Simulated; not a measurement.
**Choice of functional: NbRu**

```
Nb Ru
1.0
     3.00000    0.00000    0.00000
     0.00000    3.00000    0.00000
     0.00000    0.00000    3.38000
Nb Ru
1 1
Direct
  0.00000 0.00000 0.00000
  0.50000 0.50000 0.50000
```

Atom numbers follow the list: Nb1, Ru2.

The geometry is COD entry 1538200, unchecked; take it as a test cell.

Spin polarisation is left out, and whether a magnetic state lies lower isn't shown here.

One fixed cell is solved with several functionals by all-electron LAPW, scalar-relativistically. A positive pressure means that the functional wants a larger cell.

Sampling and basis: a Γ-centred 11×11×10 k mesh, Fermi–Dirac smearing of 0.05 eV, basis error target 0.5 meV/atom, no spin polarisation.

```tsv
setting	P (GPa)	lowest level at Γ above −25 eV, from the valence-band top or, without a gap, the Fermi level (eV)
PBE	12.93	-7.50
LDA	-0.39	-7.52
PBEsol	4.59	-7.54
r²SCAN	9.85	-7.94
```

Run times: 4 timed runs behind this (inputs of 2 atoms) took 33 to 59 s of wall time each, on one thread (processor not recorded). The program was a development build.
